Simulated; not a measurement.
# SnS: GW levels

The task, for SnS: 2 runs in a chain (GW levels).

Method: G0W0 on PBE, scalar-relativistic, plane waves, PAW.

**Experimental background.**

“Linear dichroism of the optical properties of SnS and SnSe van der Waals crystals”, 2024, arxiv:2409.17412 reports, for a bulk crystal of SnS at 300 K: band gap 1.09 eV (indirect).

The results are compared with them further down.

**1. The starting structure**

The structure is orthorhombic, space group Pnma (No. 62). The conventional cell has a = 11.200 Å, b = 3.987 Å, c = 4.334 Å, α = 90.00°, β = 90.00°, γ = 90.00°. Sn (site symmetry m) has 3 S at 2.63 to 2.67 Å as nearest neighbours. Around S (site symmetry m) lie 3 Sn at 2.63 to 2.67 Å.

As a file:

```
CELL_PARAMETERS angstrom
11.20000 0.00000 0.00000
0.00000 3.98700 0.00000
0.00000 0.00000 4.33400
ATOMIC_POSITIONS crystal
Sn 0.11940 0.25000 0.11980
Sn 0.38060 0.75000 0.61980
Sn 0.61940 0.25000 0.38020
Sn 0.88060 0.75000 0.88020
S 0.85080 0.25000 0.47930
S 0.64920 0.75000 0.97930
S 0.35080 0.25000 0.02070
S 0.14920 0.75000 0.52070
```

The structure rests on an entry of the Crystallography Open Database; cell or positions may have been set otherwise for this series.

**2. GW levels: SnS, no spin**

Input file input.yaml:

```yaml
crystal:
  lattice:
    - [11.2, 0.0, 0.0]
    - [0.0, 3.987, 0.0]
    - [0.0, 0.0, 4.334]
  atoms:
    - { symbol: Sn, position: [0.1194, 0.25, 0.1198] }
    - { symbol: Sn, position: [0.3806, 0.75, 0.6198] }
    - { symbol: Sn, position: [0.6194, 0.25, 0.3802] }
    - { symbol: Sn, position: [0.8806, 0.75, 0.8802] }
    - { symbol: S, position: [0.8508, 0.25, 0.4793] }
    - { symbol: S, position: [0.6492, 0.75, 0.9793] }
    - { symbol: S, position: [0.3508, 0.25, 0.0207] }
    - { symbol: S, position: [0.1492, 0.75, 0.5207] }
scf:
  occupations: { method: fixed }
output:
  forces: false
  stress: false
  eigenvalues: true
kpoints:
  mp_grid: { grid: [2, 8, 8] }
gw:
  n_empty_bands: 100
  ecut_chi: 80
  qp_bands: [v2, c2]
  qp_kpoints:
    - [0, 0, 0]
    - [0, 0.375, 0]
    - [0, 0, 0.375]
    - [0, 0.25, 0]
    - [0, 0.5, 0]
    - [0, 0, 0.5]
    - [0.5, 0, 0.375]
```

Launch:

```console
$ dft run input.yaml --threads 8 --pin off --max-ram 22528MiB --backend cpu --events-out ev --progress --plain --runs-dir out
```

Log, shortened:

```text
Warning: RAYON_NUM_THREADS=8 ignored (pool sized by the plan → 8); use --threads N
[...]
Pseudopotentials: kind: paw
Pseudopotential: Sn, paw, valence charge 14, recommended cutoff 420 eV (normal), Sn.paw
Pseudopotential: S, paw, valence charge 6, recommended cutoff 420 eV (normal), S.paw
Functional definition: PBE
[...]
Crystal: 8 atoms, lattice volume = 193.532 Å³
Basis set: ecut = 420 eV, 3783 PW (Γ)
Bands: 48, of which v1, the nominal top of the filled ones, is band 40 counted from 1 (39 counted from 0)
Symmetry: 8 space group operations
Space group: Pnma (ITA 62), of the structure as read, at distance tolerance 5.8e-5 Å
k-points: 50 of 128
[...]
SCF iter   1: F=—  HF=-27708.661931 eV  |F-HF|=—  |Δ(HF+E_count)|=         —  Δρ=1.59e-3  dr2=7.27e-3  ethr=1.77e-3  ⟨swp⟩=4.8  Hψ=8167  notcnv=0  defer=277
[...]
SCF iter   6: F=-27708.658731 eV  HF=-27708.658731 eV  |F-HF|=1.72e-8  |Δ(HF+E_count)|=   1.92e-7  Δρ=3.86e-6  dr2=2.32e-8  ethr=1.25e-10  ⟨swp⟩=10.5  Hψ=9471  notcnv=0
[...]
NSCF: frozen V_eff on 50 k-points
G₀W₀ screening: q 1/50
G₀W₀ screening: q 2/50 (q-point 7)
G₀W₀ screening: q 3/50 (q-point 8)
G₀W₀ screening: q 4/50 (q-point 9)
G₀W₀ screening: q 5/50 (q-point 12)
G₀W₀ screening: q 6/50 (q-point 13)
G₀W₀ screening: q 7/50 (q-point 14)
G₀W₀ screening: q 8/50 (q-point 17)
G₀W₀ screening: q 9/50 (q-point 18)
G₀W₀ screening: q 10/50 (q-point 19)
G₀W₀ screening: q 11/50 (q-point 32)
G₀W₀ screening: q 12/50 (q-point 33)
[...]
     4    40      8.1957   -15.3853     0.7599   -14.9939  0.7864     8.5636     8.5641  root
     4    41      9.7884    -9.2947    -2.8465   -12.7037  0.7981    10.3526    10.3508  root
     4    42      9.7884    -9.2947    -2.8465   -12.7037  0.7981    10.3526    10.3508  root
    10    39      7.5006   -15.8742     1.6762   -14.3507  0.7779     7.6531     7.6533  root
    10    40      8.0380   -16.2562     1.2009   -15.3692  0.7814     8.3514     8.3519  root
    10    41      9.4545    -8.6162    -2.8376   -11.9075  0.7977     9.9093     9.9082  root
    10    42      9.7137    -8.1465    -3.1880   -11.9074  0.8000    10.2886    10.2866  root
    15    39      7.3898   -15.4666     1.4973   -14.1056  0.7819     7.5261     7.5262  root
    15    40      7.8474   -14.3834     0.9193   -13.6471  0.7865     8.0304     8.0305  root
    15    41      9.2284   -10.3951    -2.5403   -13.4949  0.7946     9.7894     9.7879  root
    15    42      9.9799    -8.8101    -2.9627   -12.2751  0.7932    10.4837    10.4822  root
    20    39      7.3500   -16.0877     1.7162   -14.5127  0.7793     7.4912     7.4913  root
    20    40      7.3500   -16.0877     1.7162   -14.5127  0.7793     7.4912     7.4913  root
    20    41      9.5539    -8.2332    -3.0124   -11.7243  0.7984    10.0340    10.0326  root
    20    42      9.5539    -8.2332    -3.0124   -11.7243  0.7984    10.0340    10.0326  root
    28    39      8.0466   -16.3421     1.2864   -15.3813  0.7791     8.3717     8.3722  root
    28    40      8.0466   -16.3421     1.2864   -15.3813  0.7791     8.3717     8.3722  root
    28    41      9.8662    -9.0645    -3.0167   -12.6681  0.7984    10.4552    10.4531  root
    28    42      9.8662    -9.0645    -3.0167   -12.6681  0.7984    10.4552    10.4531  root
```

It took 3.9 min on 8 threads of Arm Neoverse V1, shared host; peak memory 1.4 GiB.

Among the states corrected, the gap goes from 1.03 eV (Kohn–Sham) to 1.18 eV (quasiparticle); Z lies between 0.77 and 0.80.

**3. GW levels**

Edit input.yaml of step 2 so:

```diff
@@ -23,4 +23,4 @@
 gw:
-  n_empty_bands: 100
-  ecut_chi: 80
+  n_empty_bands: 250
+  ecut_chi: 130
   qp_bands: [v2, c2]
```

Launch:

```console
$ dft run input.yaml --threads 8 --pin off --max-ram 22528MiB --backend cpu --events-out ev --progress --plain --runs-dir out
```

Log, shortened:

```text
Warning: RAYON_NUM_THREADS=8 ignored (pool sized by the plan → 8); use --threads N
[...]
[... 4 set-up lines as earlier in the session ...]
[...]
Crystal: 8 atoms, lattice volume = 193.532 Å³
Basis set: ecut = 420 eV, 3783 PW (Γ)
Bands: 48, of which v1, the nominal top of the filled ones, is band 40 counted from 1 (39 counted from 0)
[... 2 set-up lines as earlier in the session ...]
k-points: 50 of 128
[...]
SCF iter   1: F=—  HF=-27708.661931 eV  |F-HF|=—  |Δ(HF+E_count)|=         —  Δρ=1.59e-3  dr2=7.27e-3  ethr=1.77e-3  ⟨swp⟩=4.8  Hψ=8167  notcnv=0  defer=277
[...]
    15    39      7.3898   -15.4666     1.1311   -14.1056  0.7808     7.1597     7.1599  root
    15    40      7.8474   -14.3834     0.5609   -13.6471  0.7854     7.6719     7.6721  root
    15    41      9.2284   -10.3951    -2.9090   -13.4949  0.7932     9.4193     9.4191  root
    15    42      9.9799    -8.8101    -3.2949   -12.2751  0.7923    10.1501    10.1499  root
    20    39      7.3500   -16.0877     1.3533   -14.5127  0.7779     7.1281     7.1284  root
    20    40      7.3500   -16.0877     1.3533   -14.5127  0.7779     7.1281     7.1284  root
    20    41      9.5539    -8.2332    -3.3417   -11.7243  0.7976     9.7034     9.7033  root
    20    42      9.5539    -8.2332    -3.3417   -11.7243  0.7976     9.7034     9.7033  root
    28    39      8.0466   -16.3421     0.8907   -15.3813  0.7781     7.9765     7.9765  root
    28    40      8.0466   -16.3421     0.8907   -15.3813  0.7781     7.9765     7.9765  root
    28    41      9.8662    -9.0645    -3.3645   -12.6681  0.7967    10.1057    10.1054  root
    28    42      9.8662    -9.0645    -3.3645   -12.6681  0.7967    10.1057    10.1054  root
```

It took 18 min on 8 threads of Arm Neoverse V1, shared host; peak memory 4 GiB.

Among the states corrected, the gap goes from 1.03 eV (Kohn–Sham) to 1.26 eV (quasiparticle); Z lies between 0.77 and 0.80.

**4. Results**

The GW runs:

| step | empty bands | cutoff of χ (eV) | Kohn–Sham gap (eV) | quasiparticle gap (eV) | time |
| --- | --- | --- | --- | --- | --- |
| 2 | 100 | 80 | 1.03 | 1.18 | 3.9 min |
| 3 | 250 | 130 | 1.03 | 1.26 | 18 min |

**Reading.** From the cheapest to the dearest GW setting the quasiparticle gap moves by +0.08 eV, to 1.26 eV, at 3.9 min against 18 min. Measured gap of SnS: 1.09 eV (indirect; 300 K; “Linear dichroism of the optical properties of SnS and SnSe van der Waals crystals”, 2024, arxiv:2409.17412). This calculation gives 1.26 eV (+0.17 eV). 4 values of this kind are on record (1.09 to 1.28 eV); this one was drawn at random among those near their median. The gap is taken among the k points corrected; excitons and temperature are left out.
